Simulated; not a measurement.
# LaS: properties at the relaxed cell

The task here is to estimate one member of a computed series from the others.

Computed with an electronic-structure code (DFT PBE, scalar-relativistic, plane waves, PAW, unless a step's input says otherwise).

## The structure to begin with

It takes space group Fm-3m (No. 225, cubic). Conventional cell: a = 5.883 Å, b = 5.883 Å, c = 5.883 Å, α = 90.00°, β = 90.00°, γ = 90.00°. La (site symmetry m-3m) has 6 S at 2.94 Å as nearest neighbours. S (site symmetry m-3m) is surrounded by 6 La at 2.94 Å.

Coordinates:

```xyz
2
Lattice="0.0000 2.9416 2.9416 2.9416 0.0000 2.9416 2.9416 2.9416 0.0000" Properties=species:S:1:pos:R:3 pbc="T T T"
La    0.0000    0.0000    0.0000
S     2.9416    2.9416    2.9416
```

It is the result of an earlier relaxation at this level (volume 25.45 Å³/atom; gap on the mesh: none (metal)).

The first run:

input.yaml

```yaml
crystal:
  lattice:
    - [0.0, 2.9415643527, 2.9415643527]
    - [2.9415643527, 0.0, 2.9415643527]
    - [2.9415643527, 2.9415643527, 0.0]
  atoms:
    - { symbol: La, position: [0.0, 0.0, 0.0] }
    - { symbol: S, position: [0.5, 0.5, 0.5] }
basis:
  ecutwfc: 420
kpoints:
  mp_grid: { grid: [12, 12, 12] }
  band_path:
    path:
      - [[0.0, 0.0, 0.0], [0.5, 0.0, 0.5], [0.625, 0.25, 0.625]]
      - [[0.375, 0.375, 0.75], [0.0, 0.0, 0.0], [0.5, 0.5, 0.5], [0.5, 0.25, 0.75], [0.5, 0.0, 0.5]]
    npoints: 14
hamiltonian:
  xc: pbe
scf:
  occupations: { method: gaussian, width: 0.1 }
  n_extra_bands: 6
output:
  forces: true
  stress: true
  eigenvalues: true
  populations: true
  dos: { projected: true, de: 0.02, nscf_kmesh: { grid: [18, 18, 18] } }
  bader: true
  write_density: true
  write_potential: true
  elf: true
  volumetric_format: npy
```

Launch:

```sh
$ dft run input.yaml --threads 1 --pin off --max-ram 2560MiB --backend cpu --events-out ev --progress --plain --runs-dir out
```

Among the steps run: Bands, states and charges; The cell as listed, for comparison; Point at V/V0 = 0.97; Point at V/V0 = 1.03; Point at V/V0 = 0.94; Point at V/V0 = 1.06; Volume × 0.91; Point at V/V0 = 1.10; Volume × 0.88.

One of the session's tables, all rows but one given; the rest of the session is left out.

It belongs to the step «Equation of state». 

```
volume (Å³/atom)  energy above the lowest point (meV/atom)  pressure (GPa)
          22.398                                     114.8           13.61
          23.162                                      60.5            9.30
          23.926                                      25.2            5.66
          24.689                                       5.8            2.58
          25.453                                       0.0           -0.04
          26.216                                       5.7           -2.25
          26.980                                         ?               ?
          27.998                                      54.1           -6.17
```

Q: Estimate the row for volume (Å³/atom) = 26.980 from the others.

Worked estimate for «energy above the lowest point (meV/atom)». A straight line through the neighbours (26.216, 5.7) and (27.998, 54.1) gives 5.7 + (54.1 − 5.7) × (26.980 − 26.216) / (27.998 − 26.216) = 26.5; a parabola fitted to 3 rows on both sides gives 20.4.

The run gave: energy above the lowest point (meV/atom): 21.0; pressure (GPa): -4.12. In «energy above the lowest point (meV/atom)» the line misses by +5.5 and the parabola by -0.6.

To keep in mind: The final runs have no spin polarisation, so no magnetic state was tried and one may lie lower.

Wall time of the runs with 2 atoms in the input, where recorded: PBE single point (9 runs), 1.4 to 11 s each; PBE cell relaxation, 7 s. They ran on one thread of Intel Xeon 6975P-C (Granite Rapids), where recorded. This isn't a like-for-like benchmark. Some hosts were shared, so the times are rough. The program was a development build.
